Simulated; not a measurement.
All cells below were computed with PBE (plane-wave PAW, no spin polarisation, atoms fixed as given).

Task: Which of them gave these results: gap on the mesh 0.83 eV, pressure -0.8 GPa, largest force 0.07 eV/Å, largest positive Bader charge +1.56 e?
A.
BaAlGeH (420 eV, 9×9×7 mesh on the cell that ran, as a rule the primitive one, fermi-dirac 0.1 eV)
Space group P3m1 (No. 156). a = 4.395 Å, b = 4.395 Å, c = 5.276 Å, α = 90.00°, β = 90.00°, γ = 120.00°
```
atom  site  symmetry       x       y       z
  Ba    1a       3m.  0.0000  0.0000  0.0000
  Al    1b       3m.  0.3333  0.6667  0.5395
  Ge    1c       3m.  0.6667  0.3333  0.4551
   H    1b       3m.  0.3333  0.6667  0.8703
```
B.
CsAgF3 (420 eV, 8×8×8 mesh on the cell that ran, as a rule the primitive one, fermi-dirac 0.1 eV)
```
F Ag Cs
1.0
    -3.21916    3.21916    4.22672
     3.21916   -3.21916    4.22672
     3.21916    3.21916   -4.22672
F Ag Cs
6 2 2
Direct
  0.73000 0.23000 0.96000
  0.23000 0.27000 0.50000
  0.27000 0.77000 0.04000
  0.77000 0.73000 0.50000
  0.75000 0.25000 0.50000
  0.25000 0.75000 0.50000
  0.50000 0.00000 0.50000
  0.00000 0.50000 0.50000
  0.25000 0.25000 0.00000
  0.75000 0.75000 0.00000
```
C.
LuH2 (420 eV, 11×11×11 mesh on the cell that ran, as a rule the primitive one, fermi-dirac 0.1 eV)
Space group Fm-3m (No. 225). a = 5.109 Å, b = 5.109 Å, c = 5.109 Å, α = 90.00°, β = 90.00°, γ = 90.00°
| atom | site | symmetry | x | y | z |
| --- | --- | --- | --- | --- | --- |
| Lu | 4a | m-3m | 0.0000 | 0.0000 | 0.0000 |
| H | 8c | -43m | 0.2500 | 0.7500 | 0.7500 |

Result: A. The others gave LuH2: no gap, -4.3 GPa; CsAgF3: no gap, 4.0 GPa.

Origins: LuH2, a database entry at a rescaled volume; BaAlGeH, a database entry at a rescaled volume; CsAgF3, a database entry at a rescaled volume.

Timing: 3 timed runs behind this (inputs of 3 to 10 atoms) took 10 to 76 s of wall time each, on one thread (processor not recorded). The program was a development build.
